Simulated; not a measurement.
SiO2 (Cristobalite):

```
CELL_PARAMETERS angstrom
4.98200 0.00000 0.00000
0.00000 4.98200 0.00000
0.00000 0.00000 6.96300
ATOMIC_POSITIONS crystal
Si 0.79897 0.20103 0.75000
Si 0.70103 0.70103 0.50000
Si 0.20103 0.79897 0.25000
Si 0.29897 0.29897 0.00000
O 0.10347 0.23989 0.82187
O 0.26011 0.60347 0.07187
O 0.89653 0.76011 0.32187
O 0.73989 0.39653 0.57187
O 0.60347 0.26011 0.92813
O 0.76011 0.89653 0.67813
O 0.39653 0.73989 0.42813
O 0.23989 0.10347 0.17813
```

Program: an electronic-structure code. Alike in all runs: potentials or basis built-in PAW; no spin polarisation; cell as given; k mesh 6 × 6 × 4; smearing fermi-dirac 0.05 eV.

Task: Order these runs on this cell by their pressure, lowest first.
A. level PBEsol; cutoff (eV) 420; points for each segment of the path 10
B. level r2SCAN; cutoff (eV) 500; points for each segment of the path 10
C. level PBE; cutoff (eV) 800
D. level LDA; cutoff (eV) 420; points for each segment of the path 10
E. level PBE; cutoff (eV) 250

Result: D (0.0 GPa), B (1.7 GPa), A (3.9 GPa), C (6.3 GPa), E (8.7 GPa).

Caveats: the cell was measured hot, at 340 K; the PAW data sets come from PBE, with cores solved anew for the run's functional, which leaves a small shift of forces and pressure (some runs); the pressure holds a Pulay correction of +63.7 GPa for the finite cutoff (some runs); the cutoff lies under the one recommended for these potentials (some runs).

Wall time of the runs with 12 atoms in the input: PBE single point (2 runs), 2.8 to 9.3 s each; PBEsol band structure, 38 s; LDA band structure, 47 s; r2SCAN band structure, 49 s. They ran on 4 threads of Arm Neoverse V1 or Arm Neoverse V2. Each time covers all that its run computed. The hosts were shared, so the times are rough. The program was a development build.
